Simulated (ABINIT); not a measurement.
HfGeTe:

```xyz
6
Lattice="3.8700 0.0000 0.0000 0.0000 3.8700 0.0000 0.0000 0.0000 8.5000" Properties=species:S:1:pos:R:3 pbc="T T T"
Hf    1.9350    0.0000    6.4515
Hf    0.0000    1.9350    2.0485
Te    1.9350    0.0000    3.2300
Te    0.0000    1.9350    5.2700
Ge    1.9350    1.9350    0.0000
Ge    0.0000    0.0000    0.0000
```

* Program: ABINIT 10.8.3 (patched build)
* Task: single point
* Functional: PBE
* Potentials or basis: JTH PAW PBE v2.0
* Cutoff: 599 eV
* k mesh: 7 × 7 × 3
* Occupations: fermi-dirac, width 0.05 eV
* Spin: no spin polarisation

On this cell: pressure 2.1 GPa; largest force 0.710 eV/Å; band gap on the k mesh none (metal or under the smearing width).

The same run follows on a disturbed copy (atoms moved at random, drawn with an rms of 0.05 Å):

```xyz
6
Lattice="3.8700 0.0000 0.0000 0.0000 3.8700 0.0000 0.0000 0.0000 8.5000" Properties=species:S:1:pos:R:3 pbc="T T T"
Hf    1.9181    0.0032    6.4125
Hf    0.0325    1.9576    2.0696
Te    1.9303   -0.0673    3.2436
Te   -0.0499    1.9075    5.2254
Ge    1.9376    1.9559   -0.0036
Ge    0.0194   -0.0248    0.0280
```

Question: What does the disturbed cell give?

Answer: The energy (extrapolated to zero smearing) moves by +5.9 meV/atom; pressure 1.9 GPa; largest force 0.822 eV/Å; band gap on the k mesh none (metal or under the smearing width).

Forces in eV/Å, atoms in the order of the input:
```
Hf  -0.054 -0.103 -0.235
Hf  -0.310 -0.607  0.461
Te   0.073  0.580 -0.272
Te   0.302  0.050  0.459
Ge   0.110 -0.145 -0.075
Ge  -0.121  0.225 -0.338
```

Stress tensor (GPa, compression positive):
```
 1.66  0.12 -0.12
 0.12  1.94 -0.26
-0.12 -0.26  2.11
```

Of two timed runs behind this (PBE single point; inputs of 6 atoms), the shorter took 2.3 min of wall time and the longer 15 min, on one thread of Arm Neoverse V2. Launch command: `abinit run.abi > log 2>&1`. The hosts were shared with other jobs, which can slow a run.
